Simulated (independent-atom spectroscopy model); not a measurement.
**Sr₃GaO₄F: X-ray fluorescence**

Material: Sr₃GaO₄F, density 5.281 g/cm³ (from a DFT-relaxed cell). Simulated primary fluorescence of a thick homogeneous sample (Sherman equation, xraylib cascade cross sections); no secondary enhancement or detector response. Only a fixed set of main lines is modelled (Kα, Kβ; from Sc Lℓ, Lη, Lα, Lβ1-4,6,15, Lγ1-3; from Gd Mα and Mβ, which are rough), and Siegbahn partners within 80 eV are merged at their weighted mean. Lines under 1 keV or 0.3 % are left out.

Conditions: 17.479 keV photons, incidence 60°, take-off 40° from the surface.

| energy (keV) | assignment | relative intensity | depth (μm) |
| --- | --- | --- | --- |
| 9.243 | Ga Kα1,2 | 10.0 | 11 |
| 10.263 | Ga Kβ1,3 | 1.6 | 13 |
| 14.142 | Sr Kα1,2 | 100.0 | 15 |
| 15.832 | Sr Kβ1,3 | 17.6 | 17 |
| 16.085 | Sr Kβ2 | 2.3 | 17 |

The depth is the 1/e sampling depth of each line in this geometry.

Problem. How do the shares of the listed intensity compare with the atomic fractions?

Solution. Sr: 91.2 % of the intensity, 33.3 % of the atoms; Ga: 8.8 % of the intensity, 11.1 % of the atoms. Excitation, fluorescence yield and absorption in the matrix differ from line to line. No peak is listed for O, F (not excited, outside the range or under the cut).
